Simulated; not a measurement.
# La: the effect of target pressure

The system is La.

```
CELL_PARAMETERS angstrom
3.75000 0.00000 0.00000
-1.87500 3.24760 0.00000
0.00000 0.00000 6.07000
ATOMIC_POSITIONS crystal
La 0.66667 0.33333 0.75000
La 0.33333 0.66667 0.25000
```

This isn't the form of La at room conditions, which is double hcp.

Alike in all runs:

| Item | Value |
| --- | --- |
| Program | unnamed code |
| Task | relaxation of cell and atoms |
| Functional | PBEsol |
| Potentials or basis | all-electron LAPW, scalar-relativistic |
| Basis error allowed | 0.001 eV/atom |
| k mesh | 8 × 8 × 5 |
| Occupations | fermi-dirac, width 0.05 eV |
| Spin | no spin polarisation |

Each run relaxes the cell or the atoms first.

| target pressure | relaxed volume (Å³/atom) |
| --- | --- |
| 0 GPa | 34.82 |
| 5 GPa | 29.39 |
| 10 GPa | ? |
| 20 GPa | 22.73 |
| 30 GPa | 20.71 |

What does the run with target pressure 10 GPa give?

Relaxed volume 26.05 Å³/atom.

Worked out: In Murnaghan's law V^(-B') rises as a straight line in P. The other rows fit best with B' = 3.3, V0 = 34.81 Å³/atom and B0 = 22 GPa, which gives 26.30 Å³/atom at 10 GPa, against the run's 26.05.

Caveats: the volume moved by over 15 % (some runs).

Cost: 5 timed runs behind this (PBEsol cell relaxation; inputs of 2 atoms) took 12 to 27 s of wall time each (median 22 s), on 2 threads of Arm Neoverse V1. Launch command: `dft run input.yaml --threads 2 --pin off --max-ram 6144MiB --backend cpu --events-out ev --progress --plain --runs-dir out`. The hosts were shared, so the times are rough. The program was a development build.
